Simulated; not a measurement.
**LiTaS2 (P6_3/mmc): the band gap by level of theory**

All numbers come from an electronic-structure code. No magnetic order and no zero-point or thermal motion.

An 8-atom cell of LiTaS2 (P6_3/mmc) from a materials database, relaxed with r2SCAN. It is hexagonal, P6_3/mmc (No. 194); a = 3.348 Å, c = 12.916 Å in the conventional setting, 15.67 Å³ an atom. Li has 6 S at 2.55 Å; Ta has 6 S at 2.49 Å; S has 3 Ta at 2.49 Å and 3 Li at 2.55 Å.

```
Li Ta S
1.0
     3.34815    0.00000    0.00000
    -1.67408    2.89958    0.00000
     0.00000    0.00000   12.91570
Li Ta S
2 2 4
Direct
  0.00000 0.00000 0.50000
  0.00000 0.00000 0.00000
  0.00000 0.00000 0.75000
  0.00000 0.00000 0.25000
  0.66667 0.33333 0.62830
  0.33333 0.66667 0.37170
  0.33333 0.66667 0.12830
  0.66667 0.33333 0.87170
```

Relaxed lattice by functional, symmetry kept:
```csv
functional,k mesh,a (Å),c (Å),volume (Å³/atom)
PBE,12×12×2,3.357,12.957,15.80
r2SCAN,12×12×2,3.348,12.916,15.67
```

Band edges at fixed r2SCAN geometry:

| level | k mesh | gap (eV) | kind | edges | least direct gap (eV) |
| --- | --- | --- | --- | --- | --- |
| PBE | 12×12×2 | 0.73 | indirect | Γ → K–Γ (0.50) | 1.63 |
| PBE+SOC | 12×12×2 | 0.71 | indirect | Γ → K–Γ (0.48) | 1.50 |
| r2SCAN | 12×12×2 | 0.86 | indirect | Γ → K–Γ (0.48) | 1.76 |
| HSE06 | 6×6×2 | 1.14 | indirect | Γ → K–Γ (0.48) | 2.13 |
| PBE0 | 6×6×2 | 1.77 | indirect | Γ → K–Γ (0.48) | 2.79 |

PBE, PBE+SOC: smearing of 0.02 eV; the others have fixed occupations.
Wave cutoffs: 420 eV, 500 eV (r2SCAN).
Points off the special ones are mesh points or PBE's searched band edges, reused at the other levels.

With HSE06 the valence top lies at Γ and the conduction bottom at K–Γ (0.48 of the way from K), 1.14 eV higher; the smallest vertical gap, at Γ–M (0.20 of the way from Γ), is 2.13 eV. Spin-orbit coupling changes the PBE gap by -0.023 eV, to 0.71 eV.

r2SCAN covers 32 % of the step from PBE to HSE06, while HSE06 needs about 16 times r2SCAN's rough cost (on a coarser mesh). Spin-orbit coupling moves PBE's least or direct gap by up to 0.129 eV, so it has to be included where a tenth of an eV counts. Among these functionals the gap stays indirect.

r2SCAN (ground state on 9×9×2): The electronic dielectric tensor ε∞ is 13.20 along x and y, 6.27 along z. Born charges, averaged over directions: Li +1.39, Ta +0.20, S -0.80 e.

Only the levels marked +SOC include spin-orbit coupling.

Cost: 8 timed runs behind this (inputs of 8 atoms) took 3.2 to 99 s of wall time each (median 16 s), on 4 threads of Intel Xeon Platinum 8488C (Sapphire Rapids). For example: PBE band structure, 3.2 s; r2SCAN single point, 4.2 s; PBE relaxation, 6.7 s; r2SCAN relaxation, 18 s; HSE06 single point, 68 s; PBE0 single point, 73 s. Launch command: `dft run input.yaml --threads 4 --pin off --max-ram 5529MiB --backend cpu --events-out ev --progress --plain --runs-dir out`. This isn't a like-for-like benchmark. The hosts were shared with other jobs. The program was a development build.
